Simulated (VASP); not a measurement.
TiNi under changes of volume

One of the cells (13.958 Å³/atom); the others are scaled copies at fixed shape and fractional positions:

```
Ni Ti
1.0
     2.90280    0.00000    0.00000
     0.00000    4.13339    0.00000
    -0.64884    0.00000    4.65329
Ni Ti
2 2
Direct
  0.03870 0.75000 0.17480
  0.96130 0.25000 0.82520
  0.58870 0.25000 0.28160
  0.41130 0.75000 0.71840
```

| Property | Result |
| --- | --- |
| Program | VASP 6.6.1 |
| Functional | PBE |
| Potentials or basis | VASP PAW PBE potentials, release 64 (Ni, Ti_sv) |
| Cutoff | 520 eV |
| k mesh | 9 × 7 × 6 |
| Occupations | fermi-dirac, width 0.05 eV |
| Spin | collinear spin, ferromagnetic start |
| Starting moments | [1.0, 1.0, 1.0, 1.0] μB |

```csv
volume (Å³/atom),energy over the lowest point (meV/atom),pressure (GPa),largest force (eV/Å)
12.863,?,?,?
13.137,12.79,7.8,0.270
13.411,2.61,4.1,0.189
13.958,0.00,-2.4,0.097
14.232,6.41,-5.1,0.122
14.505,17.28,-7.6,0.146
```

Q: What does the run at 12.863 Å³/atom give?

A: Energy over the lowest point 29.77 meV/atom; pressure 12.0 GPa; largest force 0.360 eV/Å.

Worked out: A Birch-Murnaghan fit of order 3 (a polynomial in V^(-2/3)) to the other rows has its minimum at 13.75 Å³/atom with B0 = V·E''(V) = 158 GPa and B' = 4.2 at fixed shape and positions, which overstates the stiffness. It gives 29.76 meV/atom at 12.863 Å³/atom, against the run's 29.77, and -dE/dV = 12.0 GPa, against 12.0.

Energies are extrapolated to zero smearing.

Run times: 6 timed runs behind this (PBE equation of state; inputs of 4 atoms) needed 5.4 to 6.4 min of wall time each (median 5.8 min), on one MPI rank of Intel Xeon Platinum 8488C (Sapphire Rapids). Launch command: `mpirun -np 1 vasp_std > vasp.out`. The hosts were shared, so the times are rough.
